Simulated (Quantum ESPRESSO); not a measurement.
CaHI under changes of volume

One of the cells (25.191 Å³/atom); the others are scaled copies at fixed shape and fractional positions:

```
I Ca H
1.0
     4.09796    0.00000    0.00000
     0.00000    4.09796    0.00000
     0.00000    0.00000    9.00021
I Ca H
2 2 2
Direct
  0.50000 0.00000 0.32500
  0.00000 0.50000 0.67500
  0.50000 0.00000 0.84000
  0.00000 0.50000 0.16000
  0.50000 0.50000 0.00000
  0.00000 0.00000 0.00000
```

| Property | Result |
| --- | --- |
| Program | Quantum ESPRESSO 7.5 |
| Functional | PBE |
| Potentials or basis | SSSP 1.3 efficiency PBE |
| Cutoff | 816 eV |
| Density cutoff | 6531 eV |
| k mesh | 7 × 7 × 3 |
| Occupations | fermi-dirac, width 0.05 eV |
| Spin | no spin polarisation |

```csv
volume (Å³/atom),energy over the lowest point (meV/atom),pressure (GPa),gap on the mesh (eV)
23.215,?,?,?
23.709,0.00,0.1,3.31
24.203,0.59,-0.5,3.33
25.191,7.43,-1.7,3.34
25.684,13.30,-2.2,3.34
26.178,20.59,-2.6,3.34
```

What does the run at 23.215 Å³/atom give?

Energy over the lowest point 1.58 meV/atom; pressure 0.9 GPa; gap on the mesh 3.30 eV.

Worked out: A Birch-Murnaghan fit of order 3 (a polynomial in V^(-2/3)) to the other rows has its minimum at 23.81 Å³/atom with B0 = V·E''(V) = 33 GPa and B' = 4.2 at fixed shape and positions, which overstates the stiffness. It gives 1.59 meV/atom at 23.215 Å³/atom, against the run's 1.58, and -dE/dV = 0.9 GPa, against 0.9. A parabola through the other rows of the gap, of slope 1.06 eV per unit of ln V there, extrapolates to 3.29 eV, against the run's 3.30.

Energies are extrapolated to zero smearing.

Caveats: spin-orbit coupling is left out, which moves the levels of the heavy elements; an odd mesh through Γ misses points on the zone boundary, where band edges often lie.

Timing: 6 timed runs behind this (PBE single point; inputs of 6 atoms) took 47 to 56 s of wall time each (median 52 s), on 2 MPI ranks of AMD EPYC 7R43 (Zen 3). Launch command: `OMP_NUM_THREADS=1 mpirun -n 2 pw.x -nk 2 -in pw.in > pw.out`. The hosts were shared with other jobs.
